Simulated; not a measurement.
## GaSn3: the effect of target pressure

Crystal: GaSn3.

```
Sn Ga
1.0
    -2.27240    2.27240    4.91073
     2.27240   -2.27240    4.91073
     2.27240    2.27240   -4.91073
Sn Ga
3 1
Direct
  0.50000 0.50000 0.00000
  0.25000 0.75000 0.50000
  0.75000 0.25000 0.50000
  0.00000 0.00000 0.00000
```

The cell comes from a database or a generator and needn't be the stable form of this composition.

Alike in all runs:

* Program: an electronic-structure code
* Task: relaxation of cell and atoms
* Functional: PBE
* Potentials or basis: built-in PAW
* Cutoff: 420 eV (not typed: the program's choice for these potentials)
* k mesh: 6 × 6 × 6
* Occupations: fermi-dirac, width 0.05 eV
* Spin: no spin polarisation

Each run relaxes the cell or the atoms first.

| target pressure | target pressure | relaxed volume (Å³/atom) |
| --- | --- | --- |
| 0 GPa | - | 26.14 |
| 2 GPa | 2 GPa | ? |
| 20 GPa | 20 GPa | 20.52 |
| 30 GPa | 30 GPa | 19.18 |
| 5 GPa | 5 GPa | 23.96 |
| 10 GPa | 10 GPa | 22.50 |

Question: What does the run with target pressure 2 GPa give?

Answer: Relaxed volume 25.12 Å³/atom.

Worked out: In Murnaghan's law V^(-B') rises as a straight line in P. The other rows fit best with B' = 4.1, V0 = 26.14 Å³/atom and B0 = 48 GPa, which gives 25.16 Å³/atom at 2 GPa, against the run's 25.12.

Caveats: the plane-wave basis is chosen anew once the cell has moved, so the energies of steps on either side of that aren't comparable; the volume moved by over 15 % (some runs).

Timing: 6 timed runs behind this (PBE cell relaxation; inputs of 4 atoms) took 25 to 38 s of wall time each (median 27 s), on 2 threads of Arm Neoverse V1. Launch command: `dft run input.yaml --threads 2 --pin off --max-ram 5632MiB --backend cpu --events-out ev --progress --plain --runs-dir out`. The hosts were shared, and the program was a development build.
